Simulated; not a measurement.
Simulated. Plane-wave DFT: natural occupations of the f shells on orthogonalised atomic orbitals at the end of the run, rising, by spin; atoms or cell relaxed as the task says.

```
cell
1.0
    -4.2536   -4.2536   -4.2536
    -4.2536    4.2536    4.2536
     4.2536    4.2536   -4.2536
Pr Mg O
1 15 16
Direct
  0.0000 0.7500 0.2500
  0.7431 0.7503 0.5072
  0.5000 0.7500 0.7500
  0.0000 0.2500 0.7500
  0.0000 0.0069 0.9931
  0.7431 0.0072 0.2503
  0.5138 0.0069 0.5069
  0.2569 0.0072 0.7642
  0.2569 0.7497 0.9928
  0.0000 0.4931 0.5069
  0.7431 0.4928 0.7358
  0.7431 0.2358 0.9928
  0.5000 0.2500 0.2500
  0.2569 0.2642 0.5072
  0.4862 0.4931 0.9931
  0.2569 0.4928 0.2497
  0.2666 0.0166 0.2500
  0.0000 0.0174 0.5174
  0.7498 0.9998 0.7500
  0.2502 0.5002 0.7500
  0.2502 0.2500 0.0002
  0.0000 0.2500 0.2500
  0.7498 0.2500 0.4998
  0.5000 0.2500 0.7500
  0.5000 0.0000 0.0000
  0.2666 0.7500 0.5166
  0.0000 0.7500 0.7500
  0.0000 0.4826 0.9826
  0.7334 0.4834 0.2500
  0.5000 0.5000 0.5000
  0.7334 0.7500 0.9834
  0.5000 0.7500 0.2500
```

Starting moments (μB): Pr 1; others 0.

- cell charge: 2 e
- spin: collinear
- scf start: searched state
- lower state search: off
- functional: PBE
- wave cutoff: 420 eV
- k mesh: 2, 2, 2
- k shift: 0.5, 0.5, 0.5 mesh steps
- gaussian smearing: 0.02 eV
- task: relax atoms

```json
{"hubbard element": "Pr", "hubbard shell": "f", "hubbard u eff (eV)": "6"}
```

How are the f shells occupied at the end?



```tsv
shell atom	shell element	shell spin	shell occupation 1 (e)	shell occupation 2 (e)	shell occupation 3 (e)	shell occupation 4 (e)	shell occupation 5 (e)	shell occupation 6 (e)	shell occupation 7 (e)
1	Pr	up	0.03	0.03	0.03	0.15	0.15	0.15	0.99
1	Pr	down	0	0.03	0.03	0.03	0.09	0.09	0.09
```

Caveats: open f or d shells may hold a state above the lowest; the supercell is small; a known weakness of the program can leave open 4f or 5f shells on a higher state.

Cost: 5 timed runs behind this took 0.49 to 21 s of wall time each (median 1.4 s), on 8 threads of Arm Neoverse V2. Of these: PBE single point (32 atoms), 1 s; PBE cell relaxation (2 atoms), 1.4 s; PBE phonon run, 3.3 s; PBE+U relaxation (32 atoms), 21 s. Launch command: `dft run input.yaml --threads 8 --pin off --max-ram 14336MiB --backend cpu --events-out ev --progress --plain --runs-dir out`. The times give a sense of scale, and aren't a controlled comparison. The hosts were shared, and the program was a development build.
